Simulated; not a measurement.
## AgAu under changes of volume

One of the cells (17.408 Å³/atom); the others are scaled copies at fixed shape and fractional positions:

```xyz
2
Lattice="1.4576 0.8415 4.7306 -1.4576 0.8415 4.7306 0.0000 -1.6831 4.7306" Properties=species:S:1:pos:R:3 pbc="T T T"
Au    0.0000    0.0000    7.0960
Ag    0.0000    0.0000    0.0000
```

The cell comes from a database or a generator and needn't be the stable form of this composition.

| Property | Result |
| --- | --- |
| Program | unnamed code |
| Functional | r2SCAN |
| Potentials or basis | built-in PAW |
| Cutoff | 500 eV (not typed: the program's choice for these potentials) |
| k mesh | 11 × 11 × 11 |
| Occupations | fermi-dirac, width 0.05 eV |
| Spin | no spin polarisation |

| volume (Å³/atom) | energy over the lowest point (meV/atom) | pressure (GPa) |
| --- | --- | --- |
| 16.364 | ? | ? |
| 16.712 | 10.96 | 5.6 |
| 17.060 | 2.32 | 2.4 |
| 17.408 | 0.00 | -0.3 |
| 17.756 | 3.21 | -2.6 |
| 18.104 | 11.26 | -4.7 |
| 18.453 | 23.51 | -6.5 |

Q: What does the run at 16.364 Å³/atom give?

A: Energy over the lowest point 26.82 meV/atom; pressure 9.1 GPa.

Worked out: A Birch-Murnaghan fit of order 3 (a polynomial in V^(-2/3)) to the other rows has its minimum at 17.37 Å³/atom with B0 = V·E''(V) = 129 GPa and B' = 5.8 at fixed shape and positions, which overstates the stiffness. It gives 26.87 meV/atom at 16.364 Å³/atom, against the run's 26.82, and -dE/dV = 9.2 GPa, against 9.1.

Energies are extrapolated to zero smearing.

Caveats: the PAW data sets come from PBE, with cores solved anew for the run's functional, which leaves a small shift of forces and pressure.

Timing: 7 timed runs behind this (r2SCAN single point; inputs of 2 atoms) needed 9.2 to 15 s of wall time each (median 11 s), on one thread of Intel Xeon at 2.3 GHz. Launch command: `dft run input.yaml --threads 1 --pin off --max-ram 3584MiB --backend cpu --events-out ev --progress --plain --runs-dir out`. The hosts were shared with other jobs. The program was a development build.
